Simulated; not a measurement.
Computed with an electronic-structure code, DFT PBEsol, scalar-relativistic, plane waves, PAW.

Plane waves to 420 eV, a k mesh through Γ of 9×9×8 on the computed 3-atom cell and Gaussian smearing (0.10 eV); no spin polarisation.

Structure with the computed forces (eV/Å) in the last three columns:

```xyz
3
Lattice="4.6149 0.0000 0.0000 -2.3075 3.9966 0.0000 0.0000 0.0000 5.1283" Properties=species:S:1:pos:R:3:forces:R:3 pbc="T T T" pressure_GPa=-5.71
Ba    0.0000    0.0000   -0.1128    0.0000    0.0000    0.2470
Al    2.3075    1.3322    2.3365    0.0000    0.0000    0.3150
Si    0.0000    2.6644    2.9047    0.0000    0.0000   -0.5620
```

Stress tensor (GPa, compression positive):

```
-7.24  0.00  0.00
 0.00 -7.24  0.00
 0.00  0.00 -2.66
```

The PBEsol single point behind this (3 atoms in its input) took 7 s on one thread (processor not recorded). The program was a development build.
